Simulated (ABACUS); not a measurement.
Wanted: the native input for an ABACUS 3.10.1 run.

```
Task                                                  : single point
Functional                                            : PBE0-type (share 0.25)
Potentials or basis                                   : SG15 ONCV 1.2 PBE
Cutoff                                                : 1361 eV
Density cutoff                                        : 5442 eV
Basis                                                 : DZP LCAO (the cutoffs set its grid)
k mesh                                                : 4 × 4 × 4
Occupations                                           : fermi-dirac, width 0.05 eV
Spin                                                  : no spin polarisation
Radial cutoff of the potentials (pseudo_rcut)         : 7 bohr
Orbital files                                         : Si Si_confined-atom_7au_2s2p1d.orb
SCF threshold on the density                          : 1e-07
Max SCF steps                                         : 100
Eigensolver                                           : genelpa
Mixing                                                : broyden
Mixing share                                          : 0.7
Symmetry key                                          : 1
Bands                                                 : 8
Share of exact exchange                               : 0.25
Threshold of the auxiliary basis                      : 0.001
Range of the exchange potential (exx_ccp_rmesh_times) : 2.5
```

Si:

```
Si
1.0
     0.00000    2.72185    2.72185
     2.72185    0.00000    2.72185
     2.72185    2.72185    0.00000
Si
2
Direct
  0.50000 0.50000 0.50000
  0.75000 0.75000 0.75000
```

One way to write it, as run:

INPUT

```
INPUT_PARAMETERS
suffix              Si
calculation         scf
basis_type          lcao
pseudo_dir          ./
orbital_dir         ./
symmetry            1
dft_functional      pbe0
ecutwfc             100
pseudo_rcut         7
nspin               1
nbands              8
ks_solver           genelpa
smearing_method     fd
smearing_sigma      0.00367493
scf_thr             1e-07
scf_nmax            100
mixing_type         broyden
mixing_beta         0.7
exx_hybrid_alpha    0.25
exx_separate_loop   1
scf_ene_thr         1e-05
exx_pca_threshold   0.001
exx_ccp_rmesh_times 2.5
out_mul             1
```

STRU

```
ATOMIC_SPECIES
Si 28.0850 Si_ONCV_PBE-1.2.upf

NUMERICAL_ORBITAL
Si_confined-atom_7au_2s2p1d.orb

LATTICE_CONSTANT
1.8897261246

LATTICE_VECTORS
0.0000000000 2.7218511865 2.7218511865
2.7218511865 0.0000000000 2.7218511865
2.7218511865 2.7218511865 0.0000000000

ATOMIC_POSITIONS
Direct

Si
0.0
2
0.5000000000 0.5000000000 0.5000000000 1 1 1
0.7500000000 0.7500000000 0.7500000000 1 1 1
```

KPT

```
K_POINTS
0
Gamma
4 4 4 0 0 0
```

Potentials or basis: SG15 ONCV 1.2 PBE, DZP LCAO (the cutoffs set its grid).

Command:

```console
$ OMP_NUM_THREADS=8 abacus > log
```

Results of the run:

The band gap on the k mesh is 2.13 eV, indirect (least direct gap 4.04 eV).

Caveat: the k mesh is coarse (spacing up to 0.50 Å⁻¹), so the values aren't converged, least of all with exact exchange; the atomic orbitals were generated for these runs and aren't a published set; gaps of hybrids in this basis differ from plane-wave ones by up to 0.1 eV; the basis of atomic orbitals isn't converged, which shifts pressures, moduli and gaps.

Run time: 23 s on 8 threads of Intel(R) Xeon(R) Platinum 8488C (Sapphire Rapids) (shared host), peak memory 2.3 GiB.
